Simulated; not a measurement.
Input and command of a calculation (plane waves; scalar-relativistic PAW potentials unless the input names others):

```yaml
crystal:
  lattice:
    - [1.365960717, 0.7886377877, 4.5869041179]
    - [-1.365960717, 0.7886377877, 4.5869041179]
    - [0.0, -1.5772755754, 4.5869041179]
  atoms:
    - { symbol: Pd, position: [0.0, 0.0, 0.0] }
    - { symbol: Rh, position: [0.5, 0.5, 0.5] }
basis:
  ecutwfc: 420
kpoints:
  mp_grid: { grid: [18, 18, 18] }
hamiltonian:
  xc: pbe
scf:
  max_iter: 80
output:
  forces: true
  eigenvalues: true
  stress: true
```

```bash
dft run input.yaml --threads 1 --pin off --max-ram 1331MiB --backend cpu --events-out ev --progress --plain --runs-dir out
```

Task: Will this input run?

Result: The program refuses it, because of no occupation method (scf.occupations: {"method": "gaussian", "width": 0.1} → not typed). With the sound run's settings it is accepted.

Abridged log:
```
Error: YAML parse error: `scf.occupations.method` is required: fixed only where the cell keeps a band gap throughout the run, explicit beside scf.occupations.values (under evaluate: without them), else a smearing such as fermi_dirac (scf.occupations.width is optional; its entry in the input reference gives the default)
```